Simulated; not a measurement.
One structure, 4 elements: BP, AlP, GaP, InP

Plane-wave DFT with scalar-relativistic PAW potentials, cutoff 500 eV, Γ-centred meshes chosen by cell and gap, Gaussian smearing with energies taken to zero width. Every cell was relaxed (cell and atoms) in a run of its own, within the symmetry of its start. Functional: r2SCAN.

All members share space group F-43m and the same sites; only the element on one set of sites changes (B, Al, Ga, In). Members needn't be the stable form of their composition. Energies over the elements, where given, are against the elements' standard states in the same functional (H₂, N₂, O₂ and halogens uncorrected, Hg as a solid). The first member:

Space group F-43m (No. 216). a = 4.537 Å, b = 4.537 Å, c = 4.537 Å, α = 90.00°, β = 90.00°, γ = 90.00°
| atom | site | symmetry | x | y | z |
| --- | --- | --- | --- | --- | --- |
| B | 4a | -43m | 0.0000 | 0.0000 | 0.0000 |
| P | 4d | -43m | 0.2500 | 0.2500 | 0.7500 |

```tsv
compound	V (Å³/atom)	a (Å)	gap on mesh (eV)	energy over elements (eV/atom)
BP	11.67	4.537	1.41	-0.484
GaP	20.25	5.452	1.90	-0.525
InP	25.77	5.907	1.03	-0.378
```

Predict the member with Al.

V (Å³/atom) 20.55, a (Å) 5.479, gap on mesh (eV) 1.93, energy over elements (eV/atom) -0.745. Interpolating linearly in period between B and Ga would give 15.96 Å³/atom (22.3 % too small) and a gap of 1.66 eV, with -0.505 eV/atom over the elements. Over the whole series the volume has no steady trend down the group (least for B); the gap has no steady trend; binding against the elements is strongest for Al. Ga is no larger than Al here (20.25 against 20.55 Å³/atom), as one expects from the filled 3d shell's poor screening.

Run times: 9 timed runs behind this needed 1.6 to 77 s of wall time each (median 7.1 s), on 1 to 8 threads of various AMD EPYC and Intel Xeon processors (where recorded). Some hosts were shared with other jobs. The program was a development build.
